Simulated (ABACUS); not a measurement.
SiOs: equation of state with PBE

Crystal: SiOs.

```
Os Si
1.0
     2.93779    0.00000    0.00000
     0.00000    2.93779    0.00000
     0.00000    0.00000    2.93779
Os Si
1 1
Direct
  0.00000 0.00000 0.00000
  0.50000 0.50000 0.50000
```

The cell comes from a database or a generator and needn't be the stable form of this composition.

```
Program                                       : ABACUS 3.10.1
Task                                          : equation of state
Functional                                    : PBE
Potentials or basis                           : PseudoDojo NC SR 0.4.1 PBE standard
Cutoff                                        : 1007 eV
Density cutoff                                : 4027 eV
Basis                                         : plane waves
k mesh                                        : 9 × 9 × 9
Occupations                                   : fermi-dirac, width 0.05 eV
Spin                                          : no spin polarisation
Radial cutoff of the potentials (pseudo_rcut) : 10 bohr
SCF threshold on the density                  : 1e-08
Max SCF steps                                 : 100
Eigensolver                                   : dav
Mixing                                        : broyden
Mixing share                                  : 0.7
Symmetry key                                  : 1
```

* Equilibrium volume: 12.94 Å³/atom
* Bulk modulus: 287 GPa
* Pressure derivative of the bulk modulus: 5.0

Energy against volume, from the lowest point:
| volume (Å³/atom) | energy (meV/atom) |
| --- | --- |
| 11.917 | 85.89 |
| 12.170 | 46.72 |
| 12.424 | 20.22 |
| 12.677 | 5.05 |
| 12.931 | 0.00 |
| 13.185 | 3.91 |
| 13.438 | 15.74 |

All runs of the series together: 17 s on 4 threads of Intel(R) Xeon(R) Platinum 8488C (Sapphire Rapids), on a shared host.

The run has no spin-orbit coupling, so splittings on Os are missing.
